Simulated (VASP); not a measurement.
Wanted: an ASE script for a VASP 6.6.1 run.

| Item | Value |
| --- | --- |
| Task | single point |
| Functional | PBE |
| Dispersion | MBD-FI |
| Potentials or basis | VASP PAW PBE potentials, release 64 (Ti_pv, S) |
| Cutoff | 520 eV |
| k mesh | 9 × 9 × 8 |
| Occupations | gaussian, width 0.05 eV |
| Spin | no spin polarisation |
| Hubbard terms | Ti d U = 6 eV |
| Further INCAR settings | ALGO = Fast; EDIFF = 1.00e-06; NBANDS = 15 |

The structure of TiS lies in TiS.cif:

```cif
data_TiS
_cell_length_a 3.26717078
_cell_length_b 3.26717078
_cell_length_c 3.21706211
_cell_angle_alpha 90.00000000
_cell_angle_beta 90.00000000
_cell_angle_gamma 120.00000000
_space_group_name_H-M_alt 'P-6m2'
_space_group_name_Hall 'P -6 2'
_space_group_IT_number 187
loop_
_space_group_symop_operation_xyz
'x,y,z'
'-x+y,-x,-z'
'-y,x-y,z'
'x,y,-z'
'-x+y,-x,z'
'-y,x-y,-z'
'-y,-x,-z'
'x,x-y,z'
'-x+y,y,-z'
'-y,-x,z'
'x,x-y,-z'
'-x+y,y,z'
loop_
_atom_site_label
_atom_site_type_symbol
_atom_site_symmetry_multiplicity
_atom_site_Wyckoff_symbol
_atom_site_fract_x
_atom_site_fract_y
_atom_site_fract_z
_atom_site_occupancy
Ti1 Ti 1 e 0.6666666667 0.3333333333 0.0000000000 1
S1 S 1 b 0.0000000000 0.0000000000 0.5000000000 1
```

The cell comes from a database or a generator and needn't be the stable form of this composition.

The input as run:

run.py

```python
from ase.calculators.vasp import Vasp
from ase.dft.bandgap import bandgap
from ase.io import read

atoms = read('TiS.cif', primitive_cell=True, subtrans_included=False)
calc = Vasp(
    directory='calc',
    xc='pbe',
    pp='PBE',
    setups='materialsproject',
    prec='Accurate',
    encut=520,
    ediff=1e-06,
    ismear=0,
    sigma=0.05,
    lreal=False,
    lasph=True,
    nelm=60,
    algo='Fast',
    isif=2,
    lwave=False,
    lcharg=False,
    lmaxmix=4,
    ldautype=2,
    ldauprint=1,
    ivdw=263,
    ldau_luj={'Ti': {'L': 2, 'U': 6, 'J': 0}},
    kpts=[9, 9, 8],
    gamma=True,
    nbands=15,
)
atoms.calc = calc

print('energy (eV):', atoms.get_potential_energy())
print('free energy (eV):', atoms.get_potential_energy(force_consistent=True))
print('forces (eV/A):')
print(atoms.get_forces())
print('stress (eV/A^3, Voigt):', atoms.get_stress())
print('Fermi level (eV):', calc.get_fermi_level())
gap, top, bottom = bandgap(calc)
print('band gap (eV):', gap, 'from (spin, k, band)', top, 'to', bottom)
```

Potentials or basis: VASP PAW PBE potentials, release 64 (Ti_pv, S).

Run with:

```console
$ python run.py
```

It gave:

```json
{
 "Pressure": "5.2 GPa",
 "Band gap on the k mesh": "none (metal or under the smearing width)",
 "Hirshfeld charges": "Ti +0.33; S -0.33 e",
 "Dispersion energy per atom": "-0.551 eV"
}
```

Caveat: U without spin polarisation on a metal has little footing; pairwise dispersion overbinds metals, which lowers pressure and volume.

It took 57 s on 1 thread of Intel(R) Xeon(R) Platinum 8259CL CPU @ 2.50GHz (Skylake/Cascade Lake) (shared host), peak memory 0.15 GiB.
